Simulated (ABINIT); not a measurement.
# Ge (Cmcm) in ABINIT: equation of state

Aim: energy against volume of Ge in PBE, for its equilibrium volume and stiffness.

Program: ABINIT 10.8.3 (patched build). These are calculated values, not measurements. Logs are shortened: lines on timing, memory, paths and dates and some standing lists are left out, and cuts for length are marked. The log counts tension as positive stress, the text compression.

## 1. Starting point

The structure is orthorhombic, space group Cmcm (No. 63). The conventional cell has a = 2.976 Å, b = 5.189 Å, c = 4.728 Å, α = 90.00°, β = 90.00°, γ = 90.00°. Ge (site symmetry m2m) has 12 Ge at 2.92 to 2.99 Å as nearest neighbours.

This isn't the form of Ge at room conditions, which is diamond.

## 2. Equation of state, PBE

run.abi

```
# Datasets: one volume each
ndtset 7
getwfk -1
scalecart1 3*0.9795861087
scalecart2 3*0.9864848297
scalecart3 3*0.9932883884
scalecart4 3*1.0000000000
scalecart5 3*1.0066227096
scalecart6 3*1.0131594038
scalecart7 3*1.0196128224

# Pseudopotentials
pp_dirpath "./"
pseudos "Ge.GGA_PBE-JTH.xml"

# Structure
acell 3*1.0
rprim
     2.8120124872    -4.9032527413     0.0000000000
     2.8120124872     4.9032527413     0.0000000000
     0.0000000000     0.0000000000     8.9338612710
ntypat 1
znucl 32
natom 2
typat 1 1
chkprim 0
chksymtnons 0
tolsym 1.0e-6
xred
     0.3334466300     0.6665533700     0.2500000000
     0.6665533700     0.3334466300     0.7500000000

# Plane-wave basis
ecut 22.0
pawecutdg 44.0
pawxcdev 0

# k points
kptopt 1
ngkpt 10 10 6
nshiftk 1
shiftk 0.0 0.0 0.0

# Exchange and correlation
ixc 11

# Bands and occupations
nband 18
occopt 3
tsmear 0.05 eV

# SCF cycle
nstep 100
tolvrs 1.0e-9

# Output
iomode 3
prtwf 1
prtden 0
prteig 0
prtebands 0
```

Potentials or basis: JTH PAW PBE v2.0.

Launch:

```console
$ abinit run.abi > log 2>&1
```

run.abo:

```text
.Version 10.8.3 of ABINIT
 DATASET    1 : space group Cm c m (# 63); Bravais oC (1-face-center ortho.)
================================================================================
 Values of the parameters that define the memory need for DATASET  1.
     intxc =       0    ionmov =       0      iscf =      17    lmnmax =      18
     lnmax =       6     mgfft =      40  mpssoang =       3    mqgrid =    3001
     natom =       2  nloc_mem =       2    nspden =       1   nspinor =       1
    nsppol =       1      nsym =       8    n1xccc =       1    ntypat =       1
    occopt =       3   xclevel =       2
       mpw =        1153          nfft =       23040          nkpt =         124
 PAW method is used; the additional fine FFT grid is defined by:
   mgfftf=        54    nfftf =     69984
================================================================================
================================================================================
[... 71 lines left out ...]
 DATASET    7 : space group Cm c m (# 63); Bravais oC (1-face-center ortho.)
================================================================================
 Values of the parameters that define the memory need for DATASET  7.
     intxc =       0    ionmov =       0      iscf =      17    lmnmax =      18
     lnmax =       6     mgfft =      40  mpssoang =       3    mqgrid =    3001
     natom =       2  nloc_mem =       2    nspden =       1   nspinor =       1
    nsppol =       1      nsym =       8    n1xccc =       1    ntypat =       1
    occopt =       3   xclevel =       2
       mpw =        1308          nfft =       29160          nkpt =         124
 PAW method is used; the additional fine FFT grid is defined by:
   mgfftf=        60    nfftf =     77760
================================================================================
================================================================================

--------------------------------------------------------------------------------
------------- Echo of variables that govern the present computation ------------
--------------------------------------------------------------------------------
 -outvars: echo values of preprocessed input variables --------
            acell      1.0000000000E+00  1.0000000000E+00  1.0000000000E+00 Bohr
              amu      7.26100000E+01
          chkprim           0
      chksymtnons           0
             ecut      2.20000000E+01 Hartree
           getwfk          -1
                       outvar_i_n : Printing only first  50 k-points.
              ixc          11
           jdtset        1    2    3    4    5    6    7
                       outvar_i_n : Printing only first  50 k-points.
         kptrlatt       10    0    0      0   10    0      0    0    6
          kptrlen1     5.25089184E+01
          kptrlen2     5.28787117E+01
          kptrlen3     5.32434040E+01
          kptrlen4     5.36031676E+01
          kptrlen5     5.39581658E+01
          kptrlen6     5.43085534E+01
[... 87 lines left out ...]
            znucl       32.00000

================================================================================

 chkinp: Checking input parameters for consistency, jdtset=   1.

 chkinp: Checking input parameters for consistency, jdtset=   2.
[... 40 lines left out ...]
 getcut: wavevector=  0.0000  0.0000  0.0000  ngfft=  36  36  54
         ecut(hartree)=     44.000   => boxcut(ratio)=   2.06643

--- Pseudopotential description ------------------------------------------------
- pspini: atom type   1  psp file is ./Ge.GGA_PBE-JTH.xml
 Pseudopotential format is: paw10
 basis_size (lnmax)=  6 (lmn_size= 18), orbitals=   0   0   1   1   2   2
 Spheres core radius: rc_sph= 2.30476891
 Shapefunction is SIN type: shapef(r)=[sin(pi*r/rshp)/(pi*r/rshp)]**2
 Radius for shape functions =  1.99988291
 Compensation charge density is not taken into account in XC energy/potential

   1.13473484E+03                                ecore*ucvol(ha*bohr**3)
--------------------------------------------------------------------------------

================================================================================

--- !BeginCycle
iteration_state: {dtset: 1, }
solver: {iscf: 17, nstep: 100, nline: 4, wfoptalg: 10, }
tolerances: {tolvrs: 1.00E-09, }
...
[... 1266 lines left out ...]
-Cartesian components of stress tensor (GPa)         [Pressure= -5.5213E-01 GPa]
- sigma(1 1)=  1.25730286E+00  sigma(3 2)=  0.00000000E+00
- sigma(2 2)=  1.22279582E+00  sigma(3 1)=  0.00000000E+00
- sigma(3 3)= -8.23709597E-01  sigma(2 1)=  0.00000000E+00

== END DATASET(S) ==============================================================
================================================================================

 -outvars: echo values of variables after computation  --------
            acell      1.0000000000E+00  1.0000000000E+00  1.0000000000E+00 Bohr
           etotal1    -1.9113083564E+02
           etotal2    -1.9113244573E+02
           etotal3    -1.9113371076E+02
           etotal4    -1.9113465130E+02
           etotal5    -1.9113529898E+02
           etotal6    -1.9113568040E+02
           etotal7    -1.9113582623E+02
            fcart1     4.4387680741E-21 -7.8059652871E-05 -1.8028043908E-31
                      -4.4387680741E-21  7.8059652871E-05  1.8028043908E-31
            fcart2    -2.2910500501E-21 -4.5439396807E-05 -0.0000000000E+00
                       2.2910500501E-21  4.5439396807E-05 -0.0000000000E+00
            fcart3    -2.8167513724E-21 -2.3930643797E-05 -5.3338048402E-31
                       2.8167513724E-21  2.3930643797E-05  5.3338048402E-31
            fcart4     3.2380665717E-22 -1.3703416669E-05 -0.0000000000E+00
                      -3.2380665717E-22  1.3703416669E-05 -0.0000000000E+00
            fcart5    -2.5093127520E-23 -4.8323719281E-07 -1.5350854456E-31
                       2.5093127520E-23  4.8323719281E-07  1.5350854456E-31
[... 38 lines left out ...]
                       0.0000000000E+00  0.0000000000E+00  0.0000000000E+00
           xangst1     1.4576759734E+00  8.4666469497E-01  1.1577717901E+00
                       1.4576759734E+00 -8.4666469497E-01  3.4733153702E+00
           xangst2     1.4679416353E+00  8.5262731883E-01  1.1659253812E+00
                       1.4679416353E+00 -8.5262731883E-01  3.4977761435E+00
           xangst3     1.4780656907E+00  8.5850769311E-01  1.1739665000E+00
                       1.4780656907E+00 -8.5850769311E-01  3.5218995000E+00
           xangst4     1.4880529240E+00  8.6430859671E-01  1.1818989467E+00
                       1.4880529240E+00 -8.6430859671E-01  3.5456968401E+00
           xangst5     1.4979078664E+00  8.7003266155E-01  1.1897263202E+00
                       1.4979078664E+00 -8.7003266155E-01  3.5691789606E+00
           xangst6     1.5076348133E+00  8.7568238254E-01  1.1974520322E+00
                       1.5076348133E+00 -8.7568238254E-01  3.5923560966E+00
           xangst7     1.5172378417E+00  8.8126012772E-01  1.2050793208E+00
                       1.5172378417E+00 -8.8126012772E-01  3.6152379625E+00
             xred      3.3344663000E-01  6.6655337000E-01  2.5000000000E-01
                       6.6655337000E-01  3.3344663000E-01  7.5000000000E-01
 Calculation completed.
```

Wall time 9.3 min (1 thread of Arm Neoverse V1, shared host); peak memory 0.22 GiB.

Results:

```yaml
Equilibrium_volume: "19.40 Å³/atom (rough: see the caveat)"
Bulk_modulus_at_fixed_shape_and_positions: 69 GPa (rough)
```

Energy against volume, from the lowest point:
| volume (Å³/atom) | energy (meV/atom) |
| --- | --- |
| 17.158 | 67.90 |
| 17.523 | 45.99 |
| 17.888 | 28.78 |
| 18.253 | 15.99 |
| 18.618 | 7.17 |
| 18.984 | 1.98 |
| 19.349 | 0.00 |

Caveat: pressures at fixed basis lie under the slope of the energies; the minimum lies near or beyond the end of the volumes run; the cell was scaled at fixed shape and fractional positions, which overstates the stiffness of a crystal with free parameters, most of all of layers and chains.
